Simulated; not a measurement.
Runs of the program on GaCo. It takes space group Pm-3m (No. 221, cubic). The conventional cell has a = 2.878 Å, b = 2.878 Å, c = 2.878 Å, α = 90.00°, β = 90.00°, γ = 90.00°. Around Ga (site symmetry m-3m) lie 8 Co at 2.49 Å. Co (site symmetry m-3m) has 8 Ga at 2.49 Å as nearest neighbours.

| spin | fixed moment (μB) | pressure (GPa) | moment (μB) |
| --- | --- | --- | --- |
| collinear, ferromagnetic start | 1.0 | 5.4 | 1.00 |
| collinear, ferromagnetic start | 2.0 | (b) | 2.00 |
| collinear, ferromagnetic start | 2.5 | 27.1 | 2.50 |
| collinear, program default start | 0.0 | (a) | 0.00 |
| collinear, ferromagnetic start | 3.0 | 36.8 | 3.00 |
| collinear, ferromagnetic start | 4.0 | 56.8 | 4.00 |
| collinear, ferromagnetic start | 1.5 | 10.0 | 1.50 |
| collinear, ferromagnetic start | 0.5 | 2.3 | 0.50 |

Alike in all rows: task single point; level PBE; potentials or basis built-in PAW; cell as given; k mesh 8 × 8 × 8; cutoff (eV) 420; smearing fermi-dirac 0.05 eV.

**Question.** Estimate the missing entries.

**Answer.** (a) 0.8; (b) 17.1.

Caveats: the total moment is fixed, so each spin has its own Fermi level; the thresholds are loose for stress; the pressure on the cell as given is tens of GPa (some runs).

Run times: 8 timed runs behind this (PBE single point; inputs of 2 atoms) took 1.7 to 2.6 s of wall time each (median 2.1 s), on 2 threads of AMD EPYC 7R43 (Zen 3). Launch command: `dft run input.yaml --threads 2 --pin off --max-ram 5632MiB --backend cpu --events-out ev --progress --plain --runs-dir out`. The hosts were shared, so the times are rough. The program was a development build.
